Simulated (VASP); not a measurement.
# WS2 (P6_3/mmc) in VASP: notebook, part 2 of 3

VASP 6.6.1. Earlier steps stand in the parts before.

## 4. Relaxation of cell and atoms, PBE+D3(BJ)

Contents of INCAR:

```
SYSTEM = WS2
ALGO = Normal
EDIFF = 1E-6
EDIFFG = -0.01
ENCUT = 600
GGA = PE
IBRION = 2
ISIF = 3
ISMEAR = 0
IVDW = 12
KPAR = 2
LASPH = .True.
LCHARG = .False.
LREAL = .False.
LWAVE = .False.
NELM = 80
NSW = 90
PREC = Accurate
SIGMA = 0.03
```

Contents of KPOINTS:

```
k-points
0
Gamma
  12 12 3
  0 0 0
```

Contents of POSCAR:

```
WS2
1.0
    3.1800000000      0.0000000000      0.0000000000
   -1.5900000000      2.7539607800      0.0000000000
    0.0000000000      0.0000000000     12.5000000000
W S
2 4
Direct
    0.3333333300      0.6666666700      0.2500000000
    0.6666666700      0.3333333300      0.7500000000
    0.3333333300      0.6666666700      0.6250000000
    0.6666666700      0.3333333300      0.1250000000
    0.3333333300      0.6666666700      0.8750000000
    0.6666666700      0.3333333300      0.3750000000
```

Potentials or basis: VASP PAW PBE potentials, release 64 (W_sv, S).

The run is started by

```console
$ cat potpaw_PBE.64/W_sv/POTCAR potpaw_PBE.64/S/POTCAR > POTCAR
$ mpirun -np 2 vasp_std > vasp.out
```

OUTCAR:

```text
SYSTEM = WS2
   EDIFF = 1E-6
   EDIFFG = -0.01
   ENCUT = 600
   GGA = PE
   IBRION = 2
   ISIF = 3
   ISMEAR = 0
   IVDW = 12
   LASPH = .True.
   LREAL = .False.
   NELM = 80
   NSW = 90
   PREC = Accurate
 IVDW          = 12

 ion  position               nearest neighbor table
   1  0.333  0.667  0.250-   4 2.41   6 2.41   4 2.41   6 2.41   4 2.41   6 2.41
   2  0.667  0.333  0.750-   3 2.41   5 2.41   3 2.41   5 2.41   3 2.41   5 2.41
   3  0.333  0.667  0.625-   2 2.41   2 2.41   2 2.41
   4  0.667  0.333  0.125-   1 2.41   1 2.41   1 2.41
   5  0.333  0.667  0.875-   2 2.41   2 2.41   2 2.41
   6  0.667  0.333  0.375-   1 2.41   1 2.41   1 2.41

  LATTYP: Found a hexagonal cell.
 ALAT       =     3.1800000000
 C/A-ratio  =     3.9308176101

  Lattice vectors:

 A1 = (   3.1800000000,   0.0000000000,   0.0000000000)
 A2 = (  -1.5900000000,   2.7539607800,   0.0000000000)
 A3 = (   0.0000000000,   0.0000000000,  12.5000000000)

Analysis of symmetry for initial positions (statically):
=====================================================================
 Subroutine PRICEL returns:
 Original cell was already a primitive cell.

 Routine SETGRP: Setting up the symmetry group for a
 hexagonal supercell.

 Subroutine GETGRP returns: Found 24 space group operations
 (whereof 12 operations were pure point group operations)
 out of a pool of 24 trial point group operations.

The static configuration has the point symmetry D_3d.
 The point group associated with its full space group is D_6h.

Analysis of symmetry for dynamics (positions and initial velocities):
=====================================================================
 Subroutine PRICEL returns:
 Original cell was already a primitive cell.

 Routine SETGRP: Setting up the symmetry group for a
 hexagonal supercell.

 Subroutine GETGRP returns: Found 24 space group operations
 (whereof 12 operations were pure point group operations)
 out of a pool of 24 trial point group operations.

The dynamic configuration has the point symmetry D_3d.
 The point group associated with its full space group is D_6h.

 Subroutine INISYM returns: Found 24 space group operations
 (whereof 12 operations are pure point group operations),
[... 124 lines left out ...]
     AMIX_MAG =   1.60;   BMIX_MAG =  1.00
  volume/ion in A,a.u.               =      18.24       123.12
  Fermi-wavevector in a.u.,A,eV,Ry     =   1.277353  2.413847 22.199689  1.631631
  Thomas-Fermi vector in A             =   2.409958
   LORBIT       =      0    0 simple, 1 ext, 2 COOP (PROOUT), +10 PAW based schemes
   GGA     = PE    functional components
   LHFCALC =     F    Hartree Fock is set to
   AEXX    =    0.0000 exact exchange contribution
   IVDW    =    12    specifies the selected vdW correction
   LEPSILON=     F    determine dielectric tensor
   LRPA    =     F    only Hartree local field effects (RPA)
 conjugate gradient relaxation of ions
 non-spin polarized calculation
 Gauss-broadening in eV      SIGMA  =   0.03
  energy-cutoff  :      600.00
  volume of cell :      109.47
 maximum number of plane-waves:      3677
 NGX is ok and might be reduce to    28
   NGX = 13   NGY = 13   NGZ = 49

--------------------------------------- Ionic step        1  -------------------------------------------

 number of electron      51.9999998 magnetization

 Free energy of the ion-electron system (eV)
  ---------------------------------------------------
  ext. energy  EPLUGINS =         0.00000000
  ---------------------------------------------------
  free energy    TOTEN  =       -47.28280785 eV

  energy without entropy =      -47.28280785  energy(sigma->0) =      -47.28280785

------------------------ aborting loop because EDIFF is reached ----------------------------------------

 Edisp (eV)   -2.48643

 E8    (eV) :    -1.0443
[... 117 lines left out ...]
  FREE ENERGIE OF THE ION-ELECTRON SYSTEM (eV)
  ---------------------------------------------------
  free  energy   TOTEN  =       -49.7811039456 eV

  energy  without entropy=      -49.7811039456  energy(sigma->0) =      -49.78110395

[... ionic steps 4 to 9 ...]

--------------------------------------- Ionic step       10  -------------------------------------------

 number of electron      51.9999999 magnetization

------------------------ aborting loop because EDIFF is reached ----------------------------------------
[... 83 lines left out ...]
--------------------------------------- Ionic step       12  -------------------------------------------

 number of electron      51.9999999 magnetization

 Free energy of the ion-electron system (eV)
  ---------------------------------------------------
  ext. energy  EPLUGINS =         0.00000000
  ---------------------------------------------------
  free energy    TOTEN  =       -47.19329130 eV

  energy without entropy =      -47.19329130  energy(sigma->0) =      -47.19329130

 E-fermi :   7.9139     XC(G=0): -11.0746

 val. band max:        7.7235520733   @ k =   0.0000   0.0000   0.0000
 cond. band min:       8.6304743352   @ k =   0.1667   0.1667   0.0000
 fundamental gap:      0.9069222619
 Fermi energy:         7.9138519181

 k-point     1 :       0.0000    0.0000    0.0000
  band No.  band energies     occupation
      1     -66.9289      2.00000
      2     -66.9289      2.00000
      3     -31.1856      2.00000
      4     -31.1855      2.00000
      5     -31.0086      2.00000
      6     -31.0086      2.00000
[... 805 lines left out ...]
     30       9.8760      0.00000
     31      10.7529      0.00000

 [... further k-points ...]

------------------------ aborting loop because EDIFF is reached ----------------------------------------

 Edisp (eV)   -2.60890

 E8    (eV) :    -1.0964
[... 29 lines left out ...]
  FREE ENERGIE OF THE ION-ELECTRON SYSTEM (eV)
  ---------------------------------------------------
  free  energy   TOTEN  =       -49.8021942533 eV

  energy  without entropy=      -49.8021942533  energy(sigma->0) =      -49.80219425

 reached required accuracy - stopping structural energy minimisation
```

OSZICAR:

```text
N       E                     dE             d eps       ncg     rms          rms(c)
DAV:   1     0.554214891361E+03    0.55421E+03   -0.31060E+04  2548   0.185E+03
[... 113 lines left out ...]
DAV:   1    -0.471932706099E+02   -0.11713E-02   -0.45670E-02  2489   0.104E+00    0.193E-01
DAV:   2    -0.471933395260E+02   -0.68916E-04   -0.25731E-03  2822   0.239E-01    0.840E-02
DAV:   3    -0.471933011348E+02    0.38391E-04   -0.12992E-04  2827   0.710E-02    0.682E-02
DAV:   4    -0.471932931645E+02    0.79703E-05   -0.46484E-05  3022   0.352E-02    0.285E-02
DAV:   5    -0.471932925796E+02    0.58487E-06   -0.23140E-05  2959   0.279E-02    0.836E-03
DAV:   6    -0.471932912313E+02    0.13483E-05   -0.36621E-06  2116   0.123E-02    0.302E-03
DAV:   7    -0.471932913034E+02   -0.72091E-07   -0.21026E-07  1381   0.290E-03
  12 F= -.49802194E+02 E0= -.49802194E+02  d E =-.547856E-04
```

Wall time 12 min (2 MPI ranks of AMD EPYC 7R43 (Zen 3), shared host); peak memory 0.33 GiB.

What came out:

| Item | Value |
| --- | --- |
| Free energy | -49.8022 eV |
| Relaxed volume | 17.45 Å³/atom |
| Relaxed cell | a = 3.155 Å, b = 3.155 Å, c = 12.141 Å, α = 90.00°, β = 90.00°, γ = 120.00° |
| Space group after relaxing (to 0.05 Å) | P6_3/mmc (No. 194) |
| Energy gained by relaxing | 5.5 meV/atom |
| Ionic steps | 12 |
| Pressure after relaxing | -0.1 GPa |
| Band gap on the k mesh | 0.91 eV, indirect (least direct gap 1.83 eV) |
| Dispersion energy per atom | -0.435 eV |

Step by step:
```csv
step,energy change (eV),largest force (eV/Å),pressure (GPa),volume (Å³)
1,0.0000,0.1376,-1.52,109.47
2,-0.0075,0.3287,1.82,106.74
3,-0.0119,0.2556,0.51,107.76
4,-0.0146,0.0716,-0.68,107.53
5,-0.0164,0.0531,-0.22,107.62
6,-0.0201,0.0478,-0.21,107.24
7,-0.0288,0.0341,-0.15,106.08
8,-0.0309,0.0028,0.17,103.77
9,-0.0329,0.0242,0.02,104.82
10,-0.0329,0.0218,0.03,104.68
11,-0.0325,0.0729,-0.38,104.65
12,-0.0330,0.0017,-0.07,104.67
```

Final structure:
```
CELL_PARAMETERS angstrom
3.15510 0.00000 0.00000
-1.57755 2.73239 0.00000
0.00000 0.00000 12.14137
ATOMIC_POSITIONS crystal
W 0.33333 0.66667 0.25000
W 0.66667 0.33333 0.75000
S 0.33333 0.66667 0.62032
S 0.66667 0.33333 0.12032
S 0.33333 0.66667 0.87968
S 0.66667 0.33333 0.37968
```

Caveat: spin-orbit coupling is left out, which moves the levels of the heavy elements; an odd mesh through Γ misses points on the zone boundary, where band edges often lie.

(Continued in part 3 of 3.)
